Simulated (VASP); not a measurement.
**LaRu2 under changes of volume**

One of the cells (19.478 Å³/atom); the others are scaled copies at fixed shape and fractional positions:

```
CELL_PARAMETERS angstrom
0.00000 3.88053 3.88053
3.88053 0.00000 3.88053
3.88053 3.88053 0.00000
ATOMIC_POSITIONS crystal
La 0.75000 0.75000 0.75000
La 0.50000 0.50000 0.50000
Ru 0.12500 0.62500 0.12500
Ru 0.12500 0.12500 0.62500
Ru 0.62500 0.12500 0.12500
Ru 0.12500 0.12500 0.12500
```

* Program: VASP 6.6.1
* Functional: PBE
* Potentials or basis: VASP PAW PBE potentials, release 64 (La, Ru_pv)
* Cutoff: 520 eV
* k mesh: 6 × 6 × 6
* Occupations: fermi-dirac, width 0.05 eV
* Spin: no spin polarisation

| volume (Å³/atom) | energy over the lowest point (meV/atom) | pressure (GPa) |
| --- | --- | --- |
| 17.951 | ? | ? |
| 18.333 | 12.60 | 6.6 |
| 18.714 | 0.95 | 3.2 |
| 19.478 | 0.00 | -2.6 |
| 19.860 | 9.21 | -5.1 |
| 20.242 | 23.99 | -7.3 |

Q: What does the run at 17.951 Å³/atom give?

A: Energy over the lowest point 32.82 meV/atom; pressure 10.4 GPa.

Worked out: A Birch-Murnaghan fit of order 3 (a polynomial in V^(-2/3)) to the other rows has its minimum at 19.12 Å³/atom with B0 = V·E''(V) = 145 GPa and B' = 4.5. It gives 32.92 meV/atom at 17.951 Å³/atom, against the run's 32.82, and -dE/dV = 10.5 GPa, against 10.4.

Energies are extrapolated to zero smearing.

Timing: 6 timed runs behind this (PBE equation of state; inputs of 6 atoms) took 1.9 to 2.1 min of wall time each (median 1.9 min), on one MPI rank of Intel Xeon Platinum 8488C (Sapphire Rapids). Launch command: `mpirun -np 1 vasp_std > vasp.out`. The hosts were shared, so the times are rough.
